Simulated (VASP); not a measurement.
Write the native input for VASP 6.6.1 that does the following.

```yaml
Task: relaxation of cell and atoms
Functional: PBEsol
Potentials_or_basis: VASP PAW PBE potentials, release 64 (Ba_sv, Sr_sv, Mg, W_sv, O)
Cutoff: 600 eV
k_mesh: 6 × 6 × 6
Occupations: gaussian, width 0.03 eV
Spin: no spin polarisation
Further_INCAR_settings: ALGO = Normal; EDIFF = 1e-06; IBRION = 2; EDIFFG = -0.01; NSW = 90; ISIF = 3
```

The structure of BaSrMgWO6 lies in POSCAR:

```
BaSrMgWO6
1.0
    0.0000000000      4.0680120000      4.0680120000
    4.0680120000      0.0000000000      4.0680120000
    4.0680120000      4.0680120000      0.0000000000
Ba Sr Mg W O
1 1 1 1 6
Direct
    0.2500000000      0.2500000000      0.2500000000
    0.7500000000      0.7500000000      0.7500000000
    0.5000000000      0.5000000000      0.5000000000
    0.0000000000      0.0000000000      0.0000000000
    0.2408480000      0.7591520000      0.2408480000
    0.2408480000      0.2408480000      0.7591520000
    0.7591520000      0.2408480000      0.2408480000
    0.7591520000      0.2408480000      0.7591520000
    0.7591520000      0.7591520000      0.2408480000
    0.2408480000      0.7591520000      0.7591520000
```

The cell comes from a database or a generator and needn't be the stable form of this composition.

The input as run:

INCAR

```
SYSTEM = BaSrMgWO6
PREC = Accurate ; ENCUT = 600
EDIFF = 1E-6 ; ISMEAR = 0
SIGMA = 0.03 ; LREAL = .False.
LASPH = .True. ; NELM = 80
ALGO = Normal ; ISIF = 3
LWAVE = .False. ; LCHARG = .False.
GGA = PS ; IBRION = 2
NSW = 90 ; EDIFFG = -0.01
KPAR = 2
```

KPOINTS

```
Automatic mesh
0
Gamma
  6 6 6
  0 0 0
```

Potentials or basis: VASP PAW PBE potentials, release 64 (Ba_sv, Sr_sv, Mg, W_sv, O).

Command:

```console
$ cat potpaw_PBE.64/Ba_sv/POTCAR potpaw_PBE.64/Sr_sv/POTCAR potpaw_PBE.64/Mg/POTCAR potpaw_PBE.64/W_sv/POTCAR potpaw_PBE.64/O/POTCAR > POTCAR
$ mpirun -np 2 vasp_std > vasp.out
```

Results of the run:

```json
{"Relaxed volume": "12.81 Å³/atom", "Relaxed cell": "a = 5.658 Å, b = 5.658 Å, c = 5.658 Å, α = 60.00°, β = 60.00°, γ = 60.00°", "Space group after relaxing (to 0.05 Å)": "F-43m (No. 216)", "Energy gained by relaxing": "16.5 meV/atom", "Ionic steps": "5", "Pressure after relaxing": "0.0 GPa", "Band gap on the k mesh": "2.84 eV, indirect (least direct gap 2.93 eV)"}
```

Caveat: the PAW data sets were made with another functional, which shifts forces and pressure a little; spin-orbit coupling is left out, which moves the levels of the heavy elements.

Wall time 3.4 min on 2 MPI ranks on Intel(R) Xeon(R) Platinum 8488C (Sapphire Rapids) (shared host), peak memory 0.42 GiB a rank.
